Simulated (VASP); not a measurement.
# BaF₂: forms and broadenings of the independent-particle spectrum

BaF₂, Fm-3m (no. 225), 3 atoms in the cell. PBE, independent-particle dielectric function; PAW potentials Ba_sv, F (PBE set).

## Input

INCAR.step1:
```
SYSTEM = BaF2
EDIFF = 1E-8
ENCUT = 460
ISMEAR = 0
KPAR = 4
LASPH = .TRUE.
LCHARG = .FALSE.
LEPSILON = .TRUE.
LWAVE = .FALSE.
PREC = Accurate
SIGMA = 0.02
```

INCAR.step2, as INCAR.step1 but for:
```
- LEPSILON = .TRUE.
- LWAVE = .FALSE.
+ LWAVE = .TRUE.
+ NBANDS = 52
```

INCAR.step3:
```
SYSTEM = BaF2
ALGO = None
CSHIFT = 0.1
EDIFF = 1E-7
ENCUT = 460
ISMEAR = 0
ISTART = 1
KPAR = 4
LASPH = .TRUE.
LCHARG = .FALSE.
LOPTICS = .TRUE.
LWAVE = .FALSE.
NBANDS = 52
NEDOS = 2000
NELM = 1
PREC = Accurate
SIGMA = 0.02
```

INCAR.step4, as INCAR.step3 but for:
```
+ LNABLA = .TRUE.
```

INCAR.step5, as INCAR.step4 but for:
```
- LNABLA = .TRUE.
+ IPEAD = 2
+ LPEAD = .TRUE.
```

INCAR.step6, as INCAR.step5 but for:
```
- IPEAD = 2
+ IPEAD = 3
```

INCAR.step7 changes the same tag again: IPEAD = 4.

INCAR.step8, as INCAR.step7 but for:
```
- CSHIFT = 0.1
- IPEAD = 4
- LPEAD = .TRUE.
+ CSHIFT = 0.3
```

INCAR.step9, as INCAR.step8 but for:
```
- CSHIFT = 0.3
+ CSHIFT = 0.03
```

INCAR.step10 changes the same tag again: CSHIFT = 0.05.

INCAR.step11, as INCAR.step10 but for:
```
- CSHIFT = 0.05
- ISMEAR = 0
+ CSHIFT = 0.1
+ ISMEAR = -5
```

INCAR.step12, as INCAR.step11 but for:
```
- ISMEAR = -5
- SIGMA = 0.02
+ ISMEAR = 0
+ SIGMA = 0.2
```

INCAR.step13, as INCAR.step12 but for:
```
- SIGMA = 0.2
+ OMEGAMAX = 12
+ SIGMA = 0.02
```

INCAR.step14, as INCAR.step13 but for:
```
- OMEGAMAX = 12
+ OMEGAMAX = 60
```

KPOINTS:
```
k-points
0
Gamma
  8 8 8
```

POSCAR:
```
BaF2
1.0
    0.0000000000      3.1000500000      3.1000500000
    3.1000500000      0.0000000000      3.1000500000
    3.1000500000      3.1000500000      0.0000000000
Ba F
1 2
Direct
    0.0000000000      0.0000000000      0.0000000000
    0.7500000000      0.7500000000      0.7500000000
    0.2500000000      0.2500000000      0.2500000000
```

Commands (each step's output is kept before the next begins):
```
cat potpaw_PBE.64/Ba_sv/POTCAR potpaw_PBE.64/F/POTCAR > POTCAR
cp INCAR.step1 INCAR
mpirun -np 4 vasp_std > vasp.out
rm WAVECAR CHG
cp INCAR.step2 INCAR
mpirun -np 4 vasp_std > vasp.out
cp INCAR.step3 INCAR
mpirun -np 4 vasp_std > vasp.out
cp INCAR.step4 INCAR
mpirun -np 4 vasp_std > vasp.out
cp INCAR.step5 INCAR
mpirun -np 4 vasp_std > vasp.out
cp INCAR.step6 INCAR
mpirun -np 4 vasp_std > vasp.out
cp INCAR.step7 INCAR
mpirun -np 4 vasp_std > vasp.out
cp INCAR.step8 INCAR
mpirun -np 4 vasp_std > vasp.out
cp INCAR.step9 INCAR
mpirun -np 4 vasp_std > vasp.out
cp INCAR.step10 INCAR
mpirun -np 4 vasp_std > vasp.out
cp INCAR.step11 INCAR
mpirun -np 4 vasp_std > vasp.out
cp INCAR.step12 INCAR
mpirun -np 4 vasp_std > vasp.out
cp INCAR.step13 INCAR
mpirun -np 4 vasp_std > vasp.out
cp INCAR.step14 INCAR
mpirun -np 4 vasp_std > vasp.out
```

## Result

- Direct gap on the mesh (eV): 6.84
- Gap on the mesh (eV): 6.76
- Bands: 52

One ground state, settings moved in the last step alone:

| Settings | ε at zero frequency | Mean energy of the absorption, weighted by Im ε (eV) | Time (s) |
|---|---|---|---|
| longitudinal form, CSHIFT 0.1 | 2.48 | 14.25 | 6 |
| transversal form (LNABLA) | 2.42 | 14.27 | 5 |
| finite differences (LPEAD), order 2 | 2.48 | 14.26 | 9 |
| finite differences (LPEAD), order 3 | 2.48 | 14.25 | 10 |
| finite differences (LPEAD), order 4 | 2.48 | 14.25 | 9 |
| CSHIFT 0.3 | 2.48 | 14.11 | 3 |
| tetrahedron method | 2.49 | 14.24 | 3 |
| SIGMA 0.2 | 2.48 | 14.24 | 4 |
| OMEGAMAX 12, which cuts the spectrum short | 1.69 | – | 3 |
| OMEGAMAX 60 | 2.48 | 14.25 | 4 |

The mean energy covers the spectrum up to 20 eV.

On the same mesh, density-functional perturbation theory with local fields gives ε = 2.35.

Limits: The 8×8×8 mesh is coarse for a spectrum: peaks stand apart that a denser mesh merges; spin-orbit coupling is left out, which can matter with atoms this heavy.

VASP 6.6.1 took 202 s on 4 cores (Intel Xeon Platinum 8488C (Sapphire Rapids)), a shared host.
